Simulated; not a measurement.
**ScCu: squeezing one contact**

One table from this session's results is given with a row withheld; the runs are named, their logs left out.

Program: an electronic-structure code. Level of theory: DFT PBE, with the methods named in each step. These are calculated values, not measurements.

### The system as given

It takes space group Pm-3m (No. 221, cubic). Conventional cell: a = 3.256 Å, b = 3.256 Å, c = 3.256 Å, α = 90.00°, β = 90.00°, γ = 90.00°. Sc (site symmetry m-3m) has 8 Cu at 2.82 Å in its first shell of neighbours. Cu (site symmetry m-3m) has 8 Sc at 2.82 Å in its first shell of neighbours.

Coordinates:

```xyz
2
Lattice="3.2560 0.0000 0.0000 0.0000 3.2560 0.0000 0.0000 0.0000 3.2560" Properties=species:S:1:pos:R:3 pbc="T T T"
Sc    1.6280    1.6280    1.6280
Cu    0.0000    0.0000    0.0000
```

Atoms are numbered in the order of the input: Sc1, Cu2.

Set-up of the first run:

The input, input.yaml:

```yaml
crystal:
  lattice:
    - [3.256, 0.0, 0.0]
    - [0.0, 3.256, 0.0]
    - [0.0, 0.0, 3.256]
  atoms:
    - { symbol: Sc, position: [0.5, 0.5, 0.5] }
    - { symbol: Cu, position: [0.0, 0.0, 0.0] }
kpoints:
  mp_grid: { grid: [9, 9, 9] }
scf:
  occupations: { method: fermi_dirac, width: 0.05 }
hamiltonian:
  xc: pbe
  pseudopotentials: { kind: all_electron, lapw: { basis_error: 0.001 } }
output:
  forces: true
  stress: true
  eigenvalues: true
  populations: true
```

The run is started by

```
$ dft run input.yaml --threads 1 --pin off --max-ram 2048MiB --backend cpu --events-out ev --progress --plain --runs-dir out
```

Steps of the session up to this table: The bond as given, LAPW; Shortest bond scaled by 1, norm-conserving; Shortest bond scaled by 0.94, LAPW; Shortest bond scaled by 0.88, LAPW; Shortest bond scaled by 0.82, LAPW; Shortest bond scaled by 0.64, LAPW; Shortest bond scaled by 0.64, norm-conserving.

One table of the session follows, with a row left open; its other results are not shown here.

```
              method  length (Å)  F from the given length (eV/cell)  force along the bond (eV/Å)  pressure (GPa)  largest force (eV/Å)
                LAPW       1.805                              3.555                       11.480           34.09                11.480
                LAPW       2.312                              0.528                        2.497            7.14                 2.497
                LAPW       2.481                                  ?                            ?               ?                     ?
                LAPW       2.651                              0.049                        0.588            1.01                 0.588
                LAPW       2.820                              0.000                        0.000            0.29                 0.000
                 PAW       1.805                              3.554                       11.448           33.93                11.448
                 PAW       2.312                              0.527                        2.496            7.14                 2.496
                 PAW       2.481                              0.208                        1.350            3.21                 1.350
                 PAW       2.651                              0.048                        0.587            1.00                 0.587
                 PAW       2.820                              0.000                        0.000            0.29                 0.000
PAW (level accurate)       1.805                                  –                       11.560           34.30                11.561
     norm-conserving       1.805                              3.549                       11.440           34.00                11.440
     norm-conserving       2.820                              0.000                        0.000            0.28                 0.000
```

Q: Estimate the row for LAPW, 2.481 from the others.

As computed: F from the given length (eV/cell): 0.209; force along the bond (eV/Å): 1.351; pressure (GPa): 3.21; largest force (eV/Å): 1.351.

Run times: 13 timed runs behind this (inputs of 2 atoms) took 1.1 to 40 s of wall time each (median 4.9 s), on one thread of Intel Xeon 6975P-C (Granite Rapids). The hosts were shared, and the program was a development build.
